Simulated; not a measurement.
**How the vibrations of Ir change with volume**

Level of theory: DFT PBE, scalar-relativistic, plane waves, PAW. Plane waves to 420 eV; Γ-centred k mesh 20×20×20; Fermi-Dirac smearing of 0.15 eV. No spin polarisation. Phonons by linear response, acoustic sum rule imposed.

Relaxed structure:
```yaml
crystal:
  lattice:
    - [0.00000, 1.93649, 1.93649]
    - [1.93649, 0.00000, 1.93649]
    - [1.93649, 1.93649, 0.00000]
  atoms:
    - { symbol: Ir, position: [0.00000, 0.00000, 0.00000] }
```

In a metal, frequencies depend on the k mesh and the smearing, soft modes most. Spin–orbit coupling is left out, which can shift energies with elements as heavy as these.

Cells at 0.98 and 1.02 times the equilibrium volume were relaxed in shape and atoms as far as symmetry leaves them free; γ = −d ln ν / d ln V, modes matched by rank. Linear response on a 2×2×2 q mesh; q in fractions of the reciprocal vectors.

Question: Give the frequencies (cm⁻¹) at the three volumes and the mode Grüneisen parameters.

Answer:
| q | 0.98 V | V | 1.02 V | γ | degeneracy |
| --- | --- | --- | --- | --- | --- |
| 0.00 0.00 -0.50 | 113 | 108 | 104 | 2.10 | 2 |
| 0.00 0.00 -0.50 | 201 | 189 | 178 | 3.06 | 1 |
| 0.00 -0.50 -0.50 | 145 | 138 | 131 | 2.65 | 2 |
| 0.00 -0.50 -0.50 | 192 | 180 | 169 | 3.15 | 1 |

Question: What pressures hold the two strained cells, and what bulk modulus follows?

Answer: 7.31 GPa at 0.98 V and -6.47 GPa at 1.02 V, so B = −dP/d ln V ≈ 345 GPa.

Cost: 6 runs of about 3 core-minutes in all, on Intel Xeon 6975P-C (Granite Rapids) (shared hosts).